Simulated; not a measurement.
## MnI2: levels along high-symmetry lines

```
Mn I
1.0
     4.16000    0.00000    0.00000
    -2.08000    3.60267    0.00000
     0.00000    0.00000    6.82000
Mn I
1 2
Direct
  0.00000 0.00000 0.00000
  0.33333 0.66667 0.25000
  0.66667 0.33333 0.75000
```

Atoms are numbered in the order listed.

The cell is COD entry 9009110, as deposited and not checked against the literature; nothing was relaxed. Its inner coordinates are ideal values, not refined ones.

The magnetic state is the one reached from the start moments; no search over orders was made, so it needn't be the ground state.

Spin–orbit coupling is left out, though it moves levels of the heavy atoms by tenths of an eV or more.

Theory: DFT, PBE, all-electron LAPW, scalar-relativistic.

Numerical set-up: a Γ-centred 11×11×6 k mesh, Fermi–Dirac smearing of 0.03 eV, basis error target 1 meV/atom, spin-polarised from start moments Mn1 4 μB, ending with a cell moment of 5.00 μB.

Points in fractions of the reciprocal vectors of this cell: Γ (0, 0, 0), M (0.5, 0, 0), K (0.333, 0.333, 0), A (0, 0, 0.5), L (0.5, 0, 0.5), H (0.333, 0.333, 0.5). The path joins them by straight lines in the order Γ–M–K–Γ–A–L–H–A–L; legs that retrace an earlier one aren't tabulated. Energies are in eV from the top of the valence band.

(1) List the spin-down levels at L between -14 and 6.5 eV.

(2) List the spin-down levels at M between -14 and 6.5 eV.

(3) List the spin-up levels at K between -14 and 6.5 eV.

(4) What is the band gap?

Results:

(1) -12.01, -12.00, -4.23, -3.81, -1.96, -1.91, -1.75, -1.74, 1.17, 1.80, 1.86, 2.27, 2.50, 3.65, 4.61, 5.69.

(2) -12.09, -11.92, -4.13, -3.33, -2.60, -2.03, -1.98, -1.68, 1.16, 1.81, 1.85, 2.33, 2.43, 4.11, 4.95, 5.97.

(3) -12.05 (×2), -4.26, -3.68 (×2), -3.11 (×2), -2.66, -2.45, -1.99 (×2), -1.03 (×2), 2.86.

(4) 1.16 eV, indirect from A (0, 0, 0.5) to M (0.5, 0, 0).

Time and hardware: the run behind this (3 atoms in its input) took 2.9 min of wall time on one thread (processor not recorded). The program was a development build.
